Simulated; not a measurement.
**YS (Fm-3m): PBEsol against r²SCAN**

```yaml
crystal:
  lattice:
    - [0.00000, 2.73062, 2.73062]
    - [2.73062, 0.00000, 2.73062]
    - [2.73062, 2.73062, 0.00000]
  atoms:
    - { symbol: Y, position: [0.50000, 0.50000, 0.50000] }
    - { symbol: S, position: [0.00000, 0.00000, 0.00000] }
```

This cell (20.36 Å³ an atom) was relaxed by PAW under PBEsol, and each functional gets its own cell relaxed so. Quantity: elastic moduli (Hill averages, relaxed ions; θ_D from sound speeds over directions).

Runs: (1) PBEsol, all-electron LAPW, scalar-relativistic; k mesh 14×14×14, strains of ±0.005, Fermi-Dirac smearing of 0.100 eV, basis error target 1 meV/atom. (2) r²SCAN, all-electron LAPW, scalar-relativistic; k mesh 14×14×14, strains of ±0.005, Fermi-Dirac smearing of 0.080 eV, basis error target 1 meV/atom.

Under PBEsol: B = 103 GPa, G = 48.2 GPa, C11 = 258 GPa, C44 = 24.3 GPa, ν = 0.298, θ_D = 355 K.

Problem. Which way does r²SCAN move the volume, and by how much?

Solution. a = 5.527 Å, 21.10 Å³ an atom: 3.6 % larger.

Problem. What does r²SCAN give for these quantities?

Solution. 

```tsv
quantity	PBEsol	r²SCAN	change
B	103 GPa	99.3 GPa	-4 %
G	48.2 GPa	48.0 GPa	under 1 %
C11	258 GPa	242 GPa	-6 %
C44	24.3 GPa	26.1 GPa	+8 %
ν	0.298	0.292	-2 %
θ_D	355 K	361 K	+2 %
```

Known limits: responses of metals move with mesh and smearing; the softest shear constant rests on one k mesh, and a soft shear can herald a distortion on cooling.

Wall-clock times with 2 atoms in the input: PBEsol elastic-constant run, 4.8 min on one thread of Arm Neoverse V1; r2SCAN elastic-constant run, 7.7 min on one thread of Arm Neoverse V2. Launch command: `dft run input.yaml --threads 1 --pin off --max-ram 2560MiB --backend cpu --events-out ev --progress --plain --runs-dir out`. The times give a sense of scale, and aren't a controlled comparison. The hosts were shared, and the program was a development build.
